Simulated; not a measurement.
# MoS2: the effect of functional

Crystal: MoS2.

```xyz
3
Lattice="1.5749 0.9092 6.0740 -1.5749 0.9092 6.0740 0.0000 -1.8185 6.0740" Properties=species:S:1:pos:R:3 pbc="T T T"
Mo    0.0000    0.0000    0.0000
S     0.0000    0.0000    4.5555
S     0.0000    0.0000   13.6664
```

Measurements of this composition are mostly on another form, of space group No. 194.

The cell isn't the ideal one: volume scaled by 0.98.

Alike in all runs:

| Property | Result |
| --- | --- |
| Program | unnamed code |
| Task | single point |
| Potentials or basis | all-electron LAPW, scalar-relativistic |
| Basis error allowed | 0.002 eV/atom |
| k mesh | 10 × 10 × 10 |
| Occupations | fermi-dirac, width 0.05 eV |
| Spin | no spin polarisation |

Task: One run gave: pressure 3.4 GPa; largest force 0.95 eV/Å. Which functional did it use?
A. PBEsol
B. r2SCAN
C. LDA

Result: C.

```tsv
functional	cutoff	pressure (GPa)	largest force (eV/Å)
LDA	250 eV (chosen from the basis error)	3.4	0.95
PBEsol	250 eV (chosen from the basis error)	6.2	1.13
r2SCAN	249 eV (chosen from the basis error)	10.6	1.17
```

Caveats: the cell's inner coordinates are idealised or old, which leaves forces on the atoms.

Wall-clock times with 3 atoms in the input: PBEsol single point, 26 s; LDA single point, 27 s; r2SCAN single point, 30 s. They ran on 2 threads of Arm Neoverse V1. This isn't a like-for-like benchmark. The hosts were shared, so the times are rough. The program was a development build.
